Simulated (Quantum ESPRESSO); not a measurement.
# CrN (P-6m2) in Quantum ESPRESSO: notebook

One crystal, CrN, is run at these levels: PBEsol; tasks: single point, equation of state.

Program: Quantum ESPRESSO 7.5. These are calculated values, not measurements. Logs are shortened: lines on timing, memory, paths and dates and some standing lists are left out, and cuts for length are marked.

## Step 1: Starting point

The structure is hexagonal, space group P-6m2 (No. 187). Conventional cell: a = 2.672 Å, b = 2.672 Å, c = 2.579 Å, α = 90.00°, β = 90.00°, γ = 120.00°. Around Cr (site symmetry -6m2) lie 6 N at 2.01 Å. Around N (site symmetry -6m2) lie 6 Cr at 2.01 Å.

The cell comes from a database or a generator and needn't be the stable form of this composition.

## Step 2: Single point, PBEsol, collinear spin, ferromagnetic start, 7.49 Å³/atom

Contents of pw.in:

```
&CONTROL
  calculation = 'scf'
  prefix = 'pwscf'
  outdir = './tmp'
  pseudo_dir = './pseudo'
  tstress = .true.
  disk_io = 'nowf'
/
&SYSTEM
  ibrav = 0
  nat = 2
  ntyp = 2
  ecutwfc = 45
  ecutrho = 360
  nbnd = 19
  occupations = 'smearing'
  smearing = 'fd'
  degauss = 0.00367493
  nspin = 2
  starting_magnetization(1) = 0.2143
  starting_magnetization(2) = 0
/
&ELECTRONS
  conv_thr = 4d-10
  electron_maxstep = 120
  mixing_beta = 0.3
/
ATOMIC_SPECIES
Cr    51.9961 cr_pbesol_v1.5.uspp.F.UPF
N     14.0070 n_pbesol_v1.2.uspp.F.UPF
CELL_PARAMETERS angstrom
   2.6172441252    0.0000000000    0.0000000000
  -1.3086220626    2.2665999003    0.0000000000
   0.0000000000    0.0000000000    2.5262968163
ATOMIC_POSITIONS crystal
Cr     0.6666666667    0.3333333333    0.5000000000
N      0.3333333333    0.6666666667    0.0000000000
K_POINTS automatic
11 11 10 0 0 0
```

Potentials or basis: GBRV 1.5 PBEsol.

The run is started by

```console
$ OMP_NUM_THREADS=1 mpirun -n 2 pw.x -nk 2 -in pw.in > pw.out
```

pw.out:

```text
This program is part of the open-source Quantum ESPRESSO suite
     for quantum simulation of materials; please cite
         "P. Giannozzi et al., J. Phys.:Condens. Matter 21 395502 (2009);
         "P. Giannozzi et al., J. Phys.:Condens. Matter 29 465901 (2017);
         "P. Giannozzi et al., J. Chem. Phys. 152 154105 (2020);
     in publications or presentations arising from this work. More details at

     Message from routine setup:
     using ibrav=0 with symmetry is DISCOURAGED, use correct ibrav instead

     K-points division:     npool     =       2
     Subspace diagonalization in iterative solution of the eigenvalue problem:
     a serial algorithm will be used

     G-vector sticks info
     --------------------
     sticks:   dense  smooth     PW     G-vecs:    dense   smooth      PW
     Sum         595     301     97                11651     4149     779

     Using Slab Decomposition

     bravais-lattice index     =            0
     lattice parameter (alat)  =       4.9459  a.u.
     unit-cell volume          =     101.1347 (a.u.)^3
     number of atoms/cell      =            2
     number of atomic types    =            2
     number of electrons       =        19.00
     number of Kohn-Sham states=           19
     kinetic-energy cutoff     =      45.0000  Ry
     charge density cutoff     =     360.0000  Ry
     scf convergence threshold =      4.0E-10
     mixing beta               =       0.3000
     number of iterations used =            8  plain     mixing
     Exchange-correlation= SLA  PW   PSX  PSC
                           (   1   4  10   8   0   0   0)

     celldm(1)=   4.945875  celldm(2)=   0.000000  celldm(3)=   0.000000
     celldm(4)=   0.000000  celldm(5)=   0.000000  celldm(6)=   0.000000

     crystal axes: (cart. coord. in units of alat)
               a(1) = (   1.000000   0.000000   0.000000 )
               a(2) = (  -0.500000   0.866025   0.000000 )
               a(3) = (   0.000000   0.000000   0.965251 )

     reciprocal axes: (cart. coord. in units 2 pi/alat)
               b(1) = (  1.000000  0.577350 -0.000000 )
               b(2) = (  0.000000  1.154701  0.000000 )
               b(3) = (  0.000000 -0.000000  1.036000 )

     PseudoPot. # 1 for Cr read from file:
     cr_pbesol_v1.5.uspp.F.UPF
     Pseudo is Ultrasoft + core correction, Zval = 14.0
     Generated by new atomic code, or converted to UPF format
     Using radial grid of  857 points,  6 beta functions with:
                l(1) =   0
                l(2) =   0
                l(3) =   1
                l(4) =   1
                l(5) =   2
                l(6) =   2
     Q(r) pseudized with  8 coefficients,  rinner =    0.950   0.950   0.950
                                                       0.950   0.950

     PseudoPot. # 2 for N  read from file:
     n_pbesol_v1.2.uspp.F.UPF
     Pseudo is Ultrasoft + core correction, Zval =  5.0
     Generated by new atomic code, or converted to UPF format
     Using radial grid of  729 points,  4 beta functions with:
                l(1) =   0
                l(2) =   0
                l(3) =   1
                l(4) =   1
     Q(r) pseudized with  8 coefficients,  rinner =    0.900   0.900   0.900

     atomic species   valence    mass     pseudopotential
     Cr               14.00    51.99610     Cr( 1.00)
     N                 5.00    14.00700     N ( 1.00)

     Starting magnetic structure
     atomic species   magnetization
     Cr              0.214
     N               0.000

     12 Sym. Ops. (no inversion) found

   Cartesian axes

     site n.     atom                  positions (alat units)
         1        Cr     tau(   1) = (   0.5000000   0.2886751   0.4826254  )
         2        N      tau(   2) = (  -0.0000000   0.5773503   0.0000000  )

     number of k points=    96  Fermi-Dirac smearing, width (Ry)=  0.0037
                       cart. coord. in units 2pi/alat
        k(    1) = (   0.0000000   0.0000000   0.0000000), wk =   0.0008264
        k(    2) = (   0.0000000   0.0000000   0.1036000), wk =   0.0016529
        k(    3) = (   0.0000000   0.0000000   0.2072000), wk =   0.0016529
        k(    4) = (   0.0000000   0.0000000   0.3108001), wk =   0.0016529
        k(    5) = (   0.0000000   0.0000000   0.4144001), wk =   0.0016529
        k(    6) = (   0.0000000   0.0000000  -0.5180001), wk =   0.0008264
[... 88 lines left out ...]
        k(   95) = (   0.2727273   0.5773503   0.4144001), wk =   0.0099174
        k(   96) = (   0.2727273   0.5773503  -0.5180001), wk =   0.0049587

     Dense  grid:    11651 G-vectors     FFT dimensions: (  30,  30,  30)

     Smooth grid:     4149 G-vectors     FFT dimensions: (  24,  24,  24)

     Check: negative core charge=   -0.000010
     Generating pointlists ...
     new r_m :   0.3104 (alat units)  1.5352 (a.u.) for type    1
     new r_m :   0.3104 (alat units)  1.5352 (a.u.) for type    2

[... 70 lines left out ...]
     Davidson diagonalization with overlap
     ethr =  5.46E-05,  avg # of iterations =  1.8

     negative rho (up, down):  2.866E-04 8.680E-04

     total energy              =    -195.58623314 Ry
     estimated scf accuracy    <       0.00941591 Ry

     total magnetization       =     0.33 Bohr mag/cell
     absolute magnetization    =     0.48 Bohr mag/cell

     iteration #  7     ecut=    45.00 Ry     beta= 0.30
     Davidson diagonalization with overlap
     ethr =  4.96E-05,  avg # of iterations =  1.0

     negative rho (up, down):  4.790E-04 6.867E-04

     total energy              =    -195.58391749 Ry
     estimated scf accuracy    <       0.01534505 Ry

     total magnetization       =     0.40 Bohr mag/cell
     absolute magnetization    =     0.58 Bohr mag/cell

     iteration #  8     ecut=    45.00 Ry     beta= 0.30
     Davidson diagonalization with overlap
     ethr =  4.96E-05,  avg # of iterations =  1.1

     negative rho (up, down):  4.841E-04 6.817E-04

     total energy              =    -195.58720199 Ry
     estimated scf accuracy    <       0.00151734 Ry

     total magnetization       =     0.19 Bohr mag/cell
     absolute magnetization    =     0.26 Bohr mag/cell

     iteration #  9     ecut=    45.00 Ry     beta= 0.30
     Davidson diagonalization with overlap
     ethr =  7.99E-06,  avg # of iterations =  1.1

     negative rho (up, down):  4.776E-04 6.890E-04

     total energy              =    -195.58715535 Ry
     estimated scf accuracy    <       0.00135341 Ry

     total magnetization       =     0.18 Bohr mag/cell
     absolute magnetization    =     0.25 Bohr mag/cell

     iteration # 10     ecut=    45.00 Ry     beta= 0.30
     Davidson diagonalization with overlap
     ethr =  7.12E-06,  avg # of iterations =  1.0
[... 13 lines left out ...]
     negative rho (up, down):  5.864E-04 5.774E-04

     total energy              =    -195.58713697 Ry
     estimated scf accuracy    <       0.00002911 Ry

     total magnetization       =     0.07 Bohr mag/cell
     absolute magnetization    =     0.10 Bohr mag/cell

     iteration # 12     ecut=    45.00 Ry     beta= 0.30
     Davidson diagonalization with overlap
     ethr =  1.53E-07,  avg # of iterations =  2.3

     negative rho (up, down):  5.872E-04 5.780E-04

     total energy              =    -195.58747421 Ry
     estimated scf accuracy    <       0.00001413 Ry

     total magnetization       =    -0.01 Bohr mag/cell
     absolute magnetization    =     0.02 Bohr mag/cell

     iteration # 13     ecut=    45.00 Ry     beta= 0.30
     Davidson diagonalization with overlap
     ethr =  7.44E-08,  avg # of iterations =  1.2

     negative rho (up, down):  5.839E-04 5.812E-04

     total energy              =    -195.58747792 Ry
     estimated scf accuracy    <       0.00000048 Ry

     total magnetization       =    -0.01 Bohr mag/cell
     absolute magnetization    =     0.01 Bohr mag/cell

     iteration # 14     ecut=    45.00 Ry     beta= 0.30
     Davidson diagonalization with overlap
     ethr =  2.55E-09,  avg # of iterations =  2.0

     negative rho (up, down):  5.826E-04 5.826E-04

     total energy              =    -195.58747911 Ry
     estimated scf accuracy    <       0.00000017 Ry

     total magnetization       =    -0.00 Bohr mag/cell
     absolute magnetization    =     0.00 Bohr mag/cell

     iteration # 15     ecut=    45.00 Ry     beta= 0.30
     Davidson diagonalization with overlap
     ethr =  9.20E-10,  avg # of iterations =  1.8

     negative rho (up, down):  5.824E-04 5.826E-04

     total energy              =    -195.58747936 Ry
     estimated scf accuracy    <       0.00000007 Ry

     total magnetization       =     0.00 Bohr mag/cell
     absolute magnetization    =     0.00 Bohr mag/cell

     iteration # 16     ecut=    45.00 Ry     beta= 0.30
     Davidson diagonalization with overlap
     ethr =  3.57E-10,  avg # of iterations =  2.0

     negative rho (up, down):  5.825E-04 5.824E-04

     total energy              =    -195.58747940 Ry
     estimated scf accuracy    <          5.0E-09 Ry

     total magnetization       =     0.00 Bohr mag/cell
     absolute magnetization    =     0.00 Bohr mag/cell

     iteration # 17     ecut=    45.00 Ry     beta= 0.30
     Davidson diagonalization with overlap
     ethr =  2.64E-11,  avg # of iterations =  1.9

     negative rho (up, down):  5.825E-04 5.824E-04

     Magnetic moment per site  (integrated on atomic sphere of radius R)
     atom   1 (R=0.310)  charge= 10.9895  magn= -0.0001
     atom   2 (R=0.310)  charge=  4.3586  magn=  0.0000

     End of self-consistent calculation

     Number of k-points >= 100: set verbosity='high' to print the bands.

     the Fermi energy is    21.1189 ev

!    total energy              =    -195.58747942 Ry
     estimated scf accuracy    <          2.4E-10 Ry
     smearing contrib. (-TS)   =      -0.00080006 Ry
     internal energy E=F+TS    =    -195.58667936 Ry

     The total energy is F=E-TS. E is the sum of the following terms:
     one-electron contribution =     -49.01485534 Ry
     hartree contribution      =      38.09530967 Ry
     xc contribution           =     -27.76427732 Ry
     ewald contribution        =    -156.90285637 Ry

     total magnetization       =    -0.00 Bohr mag/cell
     absolute magnetization    =     0.00 Bohr mag/cell

     convergence has been achieved in  17 iterations

     Computing stress (Cartesian axis) and pressure

     negative rho (up, down):  5.825E-04 5.824E-04
          total   stress  (Ry/bohr**3)                   (kbar)     P=      177.07
   0.00101749   0.00000000  -0.00000000          149.68        0.00       -0.00
   0.00000000   0.00101749   0.00000000            0.00      149.68        0.00
  -0.00000000   0.00000000   0.00157617           -0.00        0.00      231.86

=------------------------------------------------------------------------------=
   JOB DONE.
=------------------------------------------------------------------------------=
```

Wall time 14 s (2 MPI ranks of Intel Xeon 6975P-C (Granite Rapids), shared host); peak memory 0.16 GiB.

What came out:

* Free energy: -2661.1032 eV
* Pressure: 17.7 GPa
* Band gap on the k mesh: none (metal or under the smearing width)
* Net moment: 0.00 μB per cell
* Absolute moment: 0.00 μB per cell
* Valence electrons inside the program's atomic spheres: Cr 10.99; N 4.36

Caveat: the starting moments collapsed, and a magnetic state may lie lower.

## Step 3: Single point, PBEsol, collinear spin, ferromagnetic start, 7.65 Å³/atom

pw.in, as its differences from that of step 2:

```diff
@@ -31,5 +31,5 @@
 CELL_PARAMETERS angstrom
-   2.6172441252    0.0000000000    0.0000000000
-  -1.3086220626    2.2665999003    0.0000000000
-   0.0000000000    0.0000000000    2.5262968163
+   2.6356760291    0.0000000000    0.0000000000
+  -1.3178380146    2.2825623974    0.0000000000
+   0.0000000000    0.0000000000    2.5440882252
 ATOMIC_POSITIONS crystal
```

Potentials or basis: GBRV 1.5 PBEsol.

The run is started by

```console
$ OMP_NUM_THREADS=1 mpirun -n 2 pw.x -nk 2 -in pw.in > pw.out
```

It took 15 s on 2 MPI ranks of Intel Xeon 6975P-C (Granite Rapids), shared host; peak memory 0.18 GiB.

Results (log left out):

```yaml
Free_energy: -2661.1293 eV
Pressure: 8.3 GPa
Band_gap_on_the_k_mesh: none (metal or under the smearing width)
Net_moment: 0.00 μB per cell
Absolute_moment: 0.00 μB per cell
Valence_electrons_inside_the_program's_atomic_spheres: Cr 11.02; N 4.37
```

Caveat: the starting moments collapsed, and a magnetic state may lie lower.

## Step 4: Single point, PBEsol, collinear spin, ferromagnetic start, 7.81 Å³/atom

pw.in, as its differences from that of step 3:

```diff
@@ -31,5 +31,5 @@
 CELL_PARAMETERS angstrom
-   2.6356760291    0.0000000000    0.0000000000
-  -1.3178380146    2.2825623974    0.0000000000
-   0.0000000000    0.0000000000    2.5440882252
+   2.6538536796    0.0000000000    0.0000000000
+  -1.3269268398    2.2983047045    0.0000000000
+   0.0000000000    0.0000000000    2.5616342157
 ATOMIC_POSITIONS crystal
```

The run is started by

```console
$ OMP_NUM_THREADS=1 mpirun -n 2 pw.x -nk 2 -in pw.in > pw.out
```

It took 16 s on 2 MPI ranks of Intel Xeon 6975P-C (Granite Rapids), shared host; peak memory 0.16 GiB.

It converged, with:

* Free energy: -2661.1377 eV
* Pressure: -0.2 GPa
* Band gap on the k mesh: none (metal or under the smearing width)
* Net moment: 0.00 μB per cell
* Absolute moment: 0.00 μB per cell
* Valence electrons inside the program's atomic spheres: Cr 11.04; N 4.39

Caveat: the starting moments collapsed, and a magnetic state may lie lower.

## Step 5: Single point, PBEsol, collinear spin, ferromagnetic start, 7.97 Å³/atom

pw.in, as its differences from that of step 4:

```diff
@@ -31,5 +31,5 @@
 CELL_PARAMETERS angstrom
-   2.6538536796    0.0000000000    0.0000000000
-  -1.3269268398    2.2983047045    0.0000000000
-   0.0000000000    0.0000000000    2.5616342157
+   2.6717856673    0.0000000000    0.0000000000
+  -1.3358928337    2.3138342614    0.0000000000
+   0.0000000000    0.0000000000    2.5789430800
 ATOMIC_POSITIONS crystal
```

The run is started by

```console
$ OMP_NUM_THREADS=1 mpirun -n 2 pw.x -nk 2 -in pw.in > pw.out
```

It took 16 s on 2 MPI ranks of Intel Xeon 6975P-C (Granite Rapids), shared host; peak memory 0.16 GiB.

Results (log left out):

```yaml
Free_energy: -2661.1301 eV
Pressure: -7.8 GPa
Band_gap_on_the_k_mesh: none (metal or under the smearing width)
Net_moment: 0.00 μB per cell
Absolute_moment: 0.00 μB per cell
Valence_electrons_inside_the_program's_atomic_spheres: Cr 11.07; N 4.40
```

Caveat: the starting moments collapsed, and a magnetic state may lie lower.

## Step 6: Single point, PBEsol, collinear spin, ferromagnetic start, 8.13 Å³/atom

pw.in, as its differences from that of step 5:

```diff
@@ -31,5 +31,5 @@
 CELL_PARAMETERS angstrom
-   2.6717856673    0.0000000000    0.0000000000
-  -1.3358928337    2.3138342614    0.0000000000
-   0.0000000000    0.0000000000    2.5789430800
+   2.6894801278    0.0000000000    0.0000000000
+  -1.3447400639    2.3291581137    0.0000000000
+   0.0000000000    0.0000000000    2.5960226710
 ATOMIC_POSITIONS crystal
```

Potentials or basis: GBRV 1.5 PBEsol.

The run is started by

```console
$ OMP_NUM_THREADS=1 mpirun -n 2 pw.x -nk 2 -in pw.in > pw.out
```

Run time: 17 s. Hardware: 2 MPI ranks of Intel Xeon 6975P-C (Granite Rapids), shared host; peak memory 0.18 GiB.

Results (log left out):

```yaml
Free_energy: -2661.1082 eV
Pressure: -14.5 GPa
Band_gap_on_the_k_mesh: none (metal or under the smearing width)
Net_moment: 0.00 μB per cell
Absolute_moment: 0.00 μB per cell
Valence_electrons_inside_the_program's_atomic_spheres: Cr 11.09; N 4.42
```

Caveat: the starting moments collapsed, and a magnetic state may lie lower.

## Step 7: Single point, PBEsol, collinear spin, ferromagnetic start, 8.29 Å³/atom

pw.in, as its differences from that of step 6:

```diff
@@ -31,5 +31,5 @@
 CELL_PARAMETERS angstrom
-   2.6894801278    0.0000000000    0.0000000000
-  -1.3447400639    2.3291581137    0.0000000000
-   0.0000000000    0.0000000000    2.5960226710
+   2.7069447738    0.0000000000    0.0000000000
+  -1.3534723870    2.3442829408    0.0000000000
+   0.0000000000    0.0000000000    2.6128804334
 ATOMIC_POSITIONS crystal
```

The run is started by

```console
$ OMP_NUM_THREADS=1 mpirun -n 2 pw.x -nk 2 -in pw.in > pw.out
```

Run time: 18 s. Hardware: 2 MPI ranks of Intel Xeon 6975P-C (Granite Rapids), shared host; peak memory 0.18 GiB.

Results (log left out):

```yaml
Free_energy: -2661.0735 eV
Pressure: -20.6 GPa
Band_gap_on_the_k_mesh: none (metal or under the smearing width)
Net_moment: 0.00 μB per cell
Absolute_moment: 0.00 μB per cell
Valence_electrons_inside_the_program's_atomic_spheres: Cr 11.12; N 4.43
```

Caveat: the starting moments collapsed, and a magnetic state may lie lower.

## Step 8: Single point, PBEsol, collinear spin, ferromagnetic start, 8.45 Å³/atom

pw.in, as its differences from that of step 7:

```diff
@@ -31,5 +31,5 @@
 CELL_PARAMETERS angstrom
-   2.7069447738    0.0000000000    0.0000000000
-  -1.3534723870    2.3442829408    0.0000000000
-   0.0000000000    0.0000000000    2.6128804334
+   2.7241869251    0.0000000000    0.0000000000
+  -1.3620934626    2.3592150819    0.0000000000
+   0.0000000000    0.0000000000    2.6295234327
 ATOMIC_POSITIONS crystal
```

The run is started by

```console
$ OMP_NUM_THREADS=1 mpirun -n 2 pw.x -nk 2 -in pw.in > pw.out
```

Wall time 18 s (2 MPI ranks of Intel Xeon 6975P-C (Granite Rapids), shared host); peak memory 0.18 GiB.

Results (log left out):

```yaml
Free_energy: -2661.0274 eV
Pressure: -26.0 GPa
Band_gap_on_the_k_mesh: none (metal or under the smearing width)
Net_moment: 0.00 μB per cell
Absolute_moment: 0.00 μB per cell
Valence_electrons_inside_the_program's_atomic_spheres: Cr 11.14; N 4.44
```

Caveat: the starting moments collapsed, and a magnetic state may lie lower.

## Step 9: Equation of state, PBEsol, collinear spin, ferromagnetic start

Potentials or basis: GBRV 1.5 PBEsol.

This step only gathers the single runs of the series.

What came out:

```
Equilibrium volume                        : 7.81 Å³/atom
Bulk modulus at fixed shape and positions : 392 GPa
Pressure derivative of the bulk modulus   : 4.4
```

Energy against volume, from the lowest point:
```
volume (Å³/atom)  energy (meV/atom)
           7.493              17.23
           7.653               4.17
           7.812               0.00
           7.972               3.80
           8.131              14.73
           8.290              32.08
           8.450              55.15
```

Caveat: the cell was scaled at fixed shape and fractional positions, which overstates the stiffness of a crystal with free parameters, most of all of layers and chains.
